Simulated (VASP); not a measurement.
LaTe: single point with optB86b-vdW

LaTe:

```
La Te
1.0
     0.00000    3.21800    3.21800
     3.21800    0.00000    3.21800
     3.21800    3.21800    0.00000
La Te
1 1
Direct
  0.98007 0.01332 0.00825
  0.50013 0.50177 0.48828
```

The cell isn't the ideal one: atoms moved at random, drawn with an rms of 0.1 Å.

| Property | Result |
| --- | --- |
| Program | VASP 6.6.1 |
| Task | single point |
| Functional | optB86b-vdW |
| Potentials or basis | VASP PAW PBE potentials, release 64 (La, Te) |
| Cutoff | 500 eV |
| k mesh | 5 × 5 × 5 |
| Occupations | tetrahedron |
| Spin | non-collinear spin, ferromagnetic start, spin-orbit coupling |
| Starting moments | [[0.5, 0.0, 0.0], [0.0, 0.0, 0.0]] μB |
| Further INCAR settings | ALGO = Normal; EDIFF = 1.00e-06; NBANDS = 29 |

```
Pressure                                              : 0.3 GPa
Largest force                                         : 0.626 eV/Å
Net moment                                            : 0.00 μB per cell
Valence electrons inside the program's atomic spheres : La 8.52; Te 3.51
```

Forces on the atoms (eV/Å):
```
La  -0.605  0.001  0.159
Te   0.605 -0.001 -0.159
```

Stress tensor (GPa, compression positive):
```
 0.77  0.00  0.09
 0.00 -0.02  0.00
 0.09  0.00  0.04
```

Moments on the atoms (μB; x, y, z):
```
La  0.00 0.00 0.00
Te  0.00 0.00 0.00
```

Wall time 21 min on 1 thread of Intel(R) Xeon(R) Platinum 8488C (Sapphire Rapids), with other jobs on the host, peak memory 0.98 GiB.

Caveat: the PAW data sets were made with another functional, which shifts forces and pressure a little.
